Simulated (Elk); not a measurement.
## BeSe (F-43m): band masses on short lines

Method: PBEsol, all-electron APW+lo in Elk 11.2.3 with local patches, scalar-relativistic.

The folder already holds the converged ground state and the states on this k mesh.

The species files are Elk's own with the sphere radii set to Be 1.63, Se 2.17 bohr. The input shows the first of 8 lines; each takes a call.

Command:

```sh
OMP_NUM_THREADS=1 elk
```

Input file:

```
tasks
  20

xctype
  22

rgkmax
  7.5

gmaxvr
  14.0

lmaxapw
  9

lmaxo
  7

lmaxi
  2

nrmtscf
  1.5

lradstp
  4

nempty
  11

epspot
  1e-06

epsengy
  0.0001

maxscl
  150

swidth
  0.001

lorbcnd
  .true.

nxlo
  3

sppath
  './'

avec
  0.00000000000 4.79045572593 4.79045572593
  4.79045572593 0.00000000000 4.79045572593
  4.79045572593 4.79045572593 0.00000000000

atoms
  2
  'Be.in'
  1
  0.000000000000 0.000000000000 0.000000000000   0.000 0.000 0.000
  'Se.in'
  1
  0.750000000000 0.750000000000 0.750000000000   0.000 0.000 0.000

ngridk
  16 16 16

plot1d
  2 9
  0.5000000000 0.4838616888 -0.0161383112
  0.5000000000 0.5161383112 0.0161383112
```

The program printed:

```
| Elk code version 11.2.3 started |

| Current task : 20 |

Info(bandstr):
 Band structure plot written to BAND.OUT

 Fermi energy is at zero in plot

 Vertex location lines written to BANDLINES.OUT

| Elk code stopped |
```

The tasks finished; they iterate nothing.

### Masses along directions

Band masses of an insulating crystal from even polynomial fits to Kohn-Sham levels on short lines through the extrema on the k mesh (which needn't be the exact edges), negative for holes, branches counted from there; Cartesian axes as in the input.

| Quantity | Value |
| --- | --- |
| Band gap | 2.389 eV |

```tsv
side	k a (r.l.u.)	k b (r.l.u.)	k c (r.l.u.)	direction	number	level from edge (eV)	band mass (mₑ)
conduction	0.5	0.5	0	100	1	0	0.256
conduction	0.5	0.5	0	001	1	0	0.824
conduction	0.5	0.5	0	110	1	0	0.256
conduction	0.5	0.5	0	111	1	0	0.332
valence	0	0	0	100	3	0	-0.24
valence	0	0	0	100	2	0	-0.439
valence	0	0	0	100	1	0	-0.439
valence	0	0	0	110	3	0	-0.162
valence	0	0	0	110	2	0	-0.441
valence	0	0	0	111	3	0	-0.147
valence	0	0	0	111	2	0	-1.06
valence	0	0	0	111	1	0	-1.06
```

Keep in mind: no spin-orbit coupling on heavy atoms; semilocal gaps are low, and what follows the gap (onsets, screening, light masses) shifts with it; without spin-orbit coupling, bands that meet at the valence top are not the light and heavy holes of experiment; the listed cell is idealised, measured hot or off later refinements; this read-out of Elk was held against a second program or published values on a few crystals only.

It took 12 s on 1 thread of Arm Neoverse V2, with other jobs on the host, peak memory 0.05 GiB.
